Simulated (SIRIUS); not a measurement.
The system is MgO2.

```
Mg O
1.0
     1.60476    0.92651    3.49398
    -1.60476    0.92651    3.49398
     0.00000   -1.85302    3.49398
Mg O
1 2
Direct
  0.00000 0.00000 0.00000
  0.57121 0.57121 0.57121
  0.42879 0.42879 0.42879
```

The cell comes from a database or a generator and needn't be the stable form of this composition.

Base run:

```yaml
Program: SIRIUS 7.12.0
Functional: LDA
Potentials_or_basis: all-electron FP-LAPW
Cutoff: 371 eV
Basis: apw+lo standard
k_mesh: 10 × 10 × 10
Occupations: fermi-dirac, width 0.05 eV
Spin: no spin polarisation
```

Its results: band gap on the k mesh 2.18 eV, direct; largest force 0.417 eV/Å.

Question: The run is repeated on the same cell with these changes: functional from LDA to PBEsol. What comes out?

Answer: Band gap on the k mesh 2.23 eV, direct; largest force 0.291 eV/Å.

A k mesh can miss the band edges.

Wall-clock times with 3 atoms in the input: LDA band structure, 7.1 min; PBEsol band structure, 8.4 min. They ran on one thread of Arm Neoverse V2. Each time covers all that its run computed. The hosts were shared with other jobs.
